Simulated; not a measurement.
Sb: the effect of functional

The system is Sb.

```
Sb
1.0
    -1.54436    1.54436    2.65658
     1.54436   -1.54436    2.65658
     1.54436    1.54436   -2.65658
Sb
1
Direct
  0.00000 0.00000 0.00000
```

This isn't the form of Sb at room conditions, which is rhombohedral.

The cell isn't the ideal one: volume scaled by 0.94.

Alike in all runs:

- Program: an electronic-structure code
- Task: single point
- Potentials or basis: all-electron LAPW, scalar-relativistic
- Cutoff: 196 eV (chosen from the basis error)
- Basis error allowed: 0.001 eV/atom
- k mesh: 12 × 12 × 12
- Occupations: fermi-dirac, width 0.05 eV
- Spin: no spin polarisation

```csv
functional,pressure (GPa)
LDA,1.9
PBEsol,?
r2SCAN,6.0
```

Problem. What does the run with functional PBEsol give?

Solution. Pressure 3.2 GPa.

Run times: 3 timed runs behind this needed 10 to 13 s of wall time each, on one thread of Intel Xeon Platinum 8488C (Sapphire Rapids). The hosts were shared, and the program was a development build.
